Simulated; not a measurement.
A plane-wave DFT run (scalar-relativistic PAW potentials unless the input names others): input and command.

```yaml
crystal:
  lattice:
    - [4.8886630049, 0.0, 0.0]
    - [0.0, 4.8886630049, 0.0]
    - [0.0, 0.0, 4.8886630049]
  atoms:
    - { symbol: Ca, position: [0.5, 0.5, 0.0] }
    - { symbol: Ca, position: [0.0, 0.5, 0.5] }
    - { symbol: Ca, position: [0.5, 0.0, 0.5] }
    - { symbol: Ge, position: [0.0, 0.0, 0.0] }
    - { symbol: O, position: [0.5, 0.5, 0.5] }
basis:
  ecutwfc: 420
kpoints:
  mp_grid: { grid: [1, 1, 1] }
hamiltonian:
  xc: pbe
scf:
  occupations: { method: gaussian, width: 0.1 }
  max_iter: 60
output:
  forces: true
  eigenvalues: true
  stress: true
```

```bash
dft run input.yaml --threads 1 --pin off --max-ram 2560MiB --backend cpu --events-out ev --progress --plain --runs-dir out
```

Abridged log:
```
Pseudopotentials: kind: paw
Pseudopotential: Ca, paw, valence charge 10, recommended cutoff 420 eV (normal)
Pseudopotential: Ge, paw, valence charge 14, recommended cutoff 420 eV (normal)
Pseudopotential: O, paw, valence charge 6, recommended cutoff 420 eV (normal)
Functional definition: PBE
Crystal: 5 atoms, lattice volume = 116.834 Å³
Basis set: ecut = 420 eV, 2301 PW (Γ), exchange–correlation on 72×72×72 points (8 copies of the dense FFT grid, shifted against one another)
Bands: 30, of which v1, the nominal top of the filled ones, is band 25 counted from 1 (24 counted from 0)
Symmetry: 48 space group operations
Space group: Pm-3m (ITA 221), of the structure as read, at distance tolerance 4.9e-5 Å
k-points: 1
Initial density: superposition of atomic densities (neutral atoms: chi_scale 0, normalization atom), corrected by the library's trained network
Initial wavefunctions: pseudopotential atomic-orbital guess
Functional: x = pbe(κ = 0.804, μ = 0.21951497), c = pbe(β = 0.06672455)
SCF iter   1: F=—  HF=-10307.407645 eV  |F-HF|=—  |Δ(HF+E_count)|=         —  Δρ=3.47e-2  dr2=1.84e0  ethr=1.77e-3  ⟨swp⟩=9.0  Hψ=135  notcnv=0
SCF iter   2: F=—  HF=-10307.137331 eV  |F-HF|=—  |Δ(HF+E_count)|=   2.70e-1  Δρ=1.37e-2  dr2=1.47e-1  ethr=1.77e-3  ⟨swp⟩=2.0  Hψ=51  notcnv=0
SCF iter   3: F=—  HF=-10307.152390 eV  |F-HF|=—  |Δ(HF+E_count)|=   1.51e-2  Δρ=7.31e-3  dr2=4.30e-2  ethr=2.93e-4  ⟨swp⟩=1.0  Hψ=30  notcnv=0
SCF iter   4: F=—  HF=-10307.168270 eV  |F-HF|=—  |Δ(HF+E_count)|=   1.59e-2  Δρ=2.86e-3  dr2=2.02e-2  ethr=8.59e-5  ⟨swp⟩=2.0  Hψ=35  notcnv=0
SCF iter   5: F=—  HF=-10307.168601 eV  |F-HF|=—  |Δ(HF+E_count)|=   3.31e-4  Δρ=1.25e-3  dr2=3.79e-3  ethr=4.05e-5  ⟨swp⟩=1.0  Hψ=30  notcnv=0
SCF iter   6: F=—  HF=-10307.168801 eV  |F-HF|=—  |Δ(HF+E_count)|=   2.00e-4  Δρ=1.85e-4  dr2=2.42e-5  ethr=7.59e-6  ⟨swp⟩=1.0  Hψ=30  notcnv=0
SCF iter   7: F=—  HF=-10307.169512 eV  |F-HF|=—  |Δ(HF+E_count)|=   7.11e-4  Δρ=1.16e-4  dr2=3.24e-5  ethr=4.85e-8  ⟨swp⟩=2.0  Hψ=57  notcnv=0
SCF iter   8: F=—  HF=-10307.169514 eV  |F-HF|=—  |Δ(HF+E_count)|=   2.20e-6  Δρ=3.69e-5  dr2=2.77e-6  ethr=4.85e-8  ⟨swp⟩=2.0  Hψ=33  notcnv=0
SCF iter   9: F=—  HF=-10307.169515 eV  |F-HF|=—  |Δ(HF+E_count)|=   3.44e-7  Δρ=1.24e-5  dr2=3.49e-7  ethr=5.54e-9  ⟨swp⟩=1.0  Hψ=30  notcnv=0
SCF iter  10: F=-10307.169515 eV  HF=-10307.169515 eV  |F-HF|=3.51e-9  |Δ(HF+E_count)|=  9.60e-10  Δρ=1.40e-6  dr2=5.08e-9  ethr=2.00e-10  ⟨swp⟩=4.0  Hψ=91  notcnv=0
SCF 1 converged in 10 iterations: F = -10307.169515 eV  dr2 = 5.08e-9
SCF converged after 10 iterations
Free energy (F): -10307.169515 eV
Harris-Foulkes:  -10307.169515 eV  (|F-HF|=3.51e-9)
Internal energy: -10306.902863 eV  (E = F + TS)
E sigma→0 (E₀):  -10307.036189 eV
Entropy (-TS):   -0.266651 eV (-53.330 meV/atom)
Fermi energy:    8.080074 eV
--- Forces (eV/Å), atoms counted from 1 ---
  atom   1  Ca     0.00000000     0.00000000     0.00000000
  atom   2  Ca     0.00000000     0.00000000     0.00000000
  atom   3  Ca     0.00000000     0.00000000     0.00000000
  atom   4  Ge     0.00000000     0.00000000     0.00000000
  atom   5  O      0.00000000     0.00000000     0.00000000
--- Stress (GPa, compression-positive) ---
        8.346059       0.000000       0.000000
        0.000000       8.346059       0.000000
        0.000000       0.000000       8.346059
  P = ⅓ Tr σ = 8.3461 GPa (83.461 kbar)
```

Task: Find the fault.

Result: The fault is one k-point for a small cell (kpoints.mp_grid.grid: [8, 8, 8] → [1, 1, 1], the first being the value of the sound run). Setting it back cures it. The run converged all the same, with an energy at zero smearing 2.2 eV/atom above the reference's, pressure 8.35 GPa, largest force 0.000 eV/Å, gap on the mesh 0.03 eV, so convergence alone doesn't show that an input is right. A reference run from the same start on usual settings converged with pressure -4.49 GPa, largest force 0.000 eV/Å, gap on the mesh 0.10 eV.

Of two timed runs behind this (inputs of 5 atoms), the shorter took 0.87 s of wall time and the longer 7.5 s, on one thread (processor not recorded). For example: PBE single point, 7.5 s. The program was a development build.
